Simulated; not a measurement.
Input and command of a calculation (plane waves; scalar-relativistic PAW potentials unless the input names others):

```yaml
crystal:
  lattice:
    - [4.8416716524, 0.0, 0.00012419]
    - [0.0, 3.0048709415, 0.0]
    - [-0.0031068066, 0.0, 5.8514313032]
  atoms:
    - { symbol: Al, position: [0.5002300423, 0.5, 0.1673295664] }
    - { symbol: Al, position: [0.0009207036, 0.5, 0.8348055932] }
    - { symbol: Al, position: [0.001088065, 0.0, 0.3316926342] }
    - { symbol: Ga, position: [0.4994217138, 0.0, 0.6662009016] }
    - { symbol: "N", position: [0.1111724737, 0.0, 0.6663292503] }
    - { symbol: "N", position: [0.1224543238, 0.5, 0.1671578647] }
    - { symbol: "N", position: [0.6251234799, 0.5, 0.8401923551] }
    - { symbol: "N", position: [0.6231881979, 0.0, 0.3262928345] }
basis:
  ecutwfc: 420
kpoints:
  mp_grid: { grid: [6, 8, 4] }
hamiltonian:
  xc: pbesol
scf:
  occupation: { method: gaussian, width: 0.05 }
  max_iter: 80
output:
  forces: true
  eigenvalues: true
  stress: true
```

```bash
dft run input.yaml --threads 2 --pin off --max-ram 5120MiB --backend cpu --events-out ev --progress --plain --runs-dir out
```

**Question.** What will the program do with this input?

**Answer.** The program refuses it, because of a misspelt key (the key scf.occupations typed as occupation). With the key spelt rightly it is accepted.

Abridged log:
```
Error: YAML parse error: error: line 22 column 3: unknown field `occupation`, expected one of max_iter, algorithm, n_extra_bands, self_checks, convergence, lower_state_search, omitted_lower_state_checks, lower_solution_reach, mixing, occupations, eigensolver, initial_density, exx
  --> <input>:22:3
   |
20 |   xc: pbesol
21 | scf:
22 |   occupation: { method: gaussian, width: 0.05 }
   |   ^ unknown field `occupation`, expected one of max_iter, algorithm, n_extra_bands, self_checks, convergence, lower_state_search, omitted_lower_state_checks, lower_solution_reach, mixing, occupations, eigensolver, initial_density, exx
23 |   max_iter: 80
24 | output:
   |
```